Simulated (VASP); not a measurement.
Input of a VASP 6.6.1 run:

Contents of INCAR:

```
PREC     = Accurate       # precision mode
ENCUT    = 600            # plane-wave cutoff, eV
EDIFF    = 1E-6           # SCF threshold, eV
ISMEAR   = 0              # smearing method
SIGMA    = 0.02           # smearing width, eV
LREAL    = F              # projectors in reciprocal space
LASPH    = T              # aspherical terms in the spheres
NELM     = 100            # most SCF steps
ALGO     = Normal         # electronic algorithm
ISIF     = 3              # what is computed and relaxed
LWAVE    = F              # write WAVECAR
LCHARG   = F              # write CHGCAR
GGA      = PE             # functional
IBRION   = 2              # ionic algorithm
NSW      = 100            # ionic steps
EDIFFG   = -0.005         # ionic threshold
```

File KPOINTS:

```
Automatic mesh
0
Gamma
  9 9 4
```

Contents of POSCAR:

```
GaP
1.0
    3.8417188846      0.0000000000      0.0000000000
   -1.9208594423      3.3270261483      0.0000000000
    0.0000000000      0.0000000000      6.3329327300
Ga P
2 2
Direct
    0.6666666700      0.3333333300      0.5000544900
    0.3333333300      0.6666666700      0.0000544900
    0.6666666700      0.3333333300      0.8739455100
    0.3333333300      0.6666666700      0.3739455100
```

Potentials or basis: VASP PAW PBE potentials, release 64 (Ga_d, P).

Run with:

```console
$ cat potpaw_PBE.64/Ga_d/POTCAR potpaw_PBE.64/P/POTCAR > POTCAR
$ mpirun -np 1 vasp_std > vasp.out
```

(1) Predict the band gap on the k mesh.

(2) Estimate the relaxed volume.

## Answers

(1) 1.29 eV, direct.

(2) 20.85 Å³/atom.

Caveat: an odd mesh through Γ misses points on the zone boundary, where band edges often lie.

Time and hardware: the PBE cell relaxation behind this (4 atoms in its input) took 2.4 min on one MPI rank of Intel Xeon Platinum 8559C (Emerald Rapids). The host was shared, so the time is rough.
